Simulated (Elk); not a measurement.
**Momentum density of LaAg (P4/mmm)**

```
La Ag
1.0
     3.80799    0.00000    0.00000
     0.00000    3.80799    0.00000
     0.00000    0.00000    3.81828
La Ag
1 1
Direct
  0.50000 0.50000 0.50000
  0.00000 0.00000 0.00000
```

Computed, not measured; unless marked otherwise by LDA, all-electron APW+lo in Elk 11.2.3 with local patches, scalar-relativistic. k mesh 8×8×8, Fermi-Dirac smearing of 0.054 eV, RKmax 7.5. Cell and positions are as listed in the database, not relaxed. The structure is one entry of a database and needn't be the stable phase.

The momentum density of the 30 electrons in bands (cores left out) is summed up to 8 bohr⁻¹ and integrated over planes: J(p) = ∬ ρ(p) d²p⊥, in electrons a cell per bohr⁻¹, impulse approximation, no correlation correction.

Question: What are the directional profiles (Cartesian directions)?

Answer: 

```tsv
p (bohr⁻¹)	J[x]	J[z]
0.00	11.459	11.452
0.25	11.309	11.313
0.50	9.903	9.906
0.75	7.384	7.377
1.00	5.668	5.668
1.25	4.255	4.257
1.50	3.183	3.182
1.75	2.354	2.353
2.00	1.797	1.799
2.25	1.382	1.382
2.50	1.007	1.006
2.75	0.771	0.772
3.00	0.599	0.599
3.25	0.440	0.439
3.50	0.329	0.329
3.75	0.259	0.260
4.00	0.198	0.198
```

Question: How many electrons have |p| along the first direction under 4 bohr⁻¹?

Answer: Twice the area under J[x] is 28.23 (the cutoff trims the planes, and the coarse grid in p adds an error of a per cent or so) of 30; the rest lies at higher momentum, in the tails that orthogonality to the cores and any tightly bound shells give, or beyond the cutoff.

Caveats: this read-out of Elk was held against a second program or published values on a few crystals only; momentum cutoff trims the tails of tight shells; anisotropy of a metal carries mesh noise.

Run time: the Elk run behind this (2 atoms in its input, one SCF iteration) needed 2.7 min of wall time on one thread of Intel Xeon Platinum 8488C (Sapphire Rapids). Launch command: `OMP_NUM_THREADS=1 elk`. The host was shared with other jobs, which can slow a run.
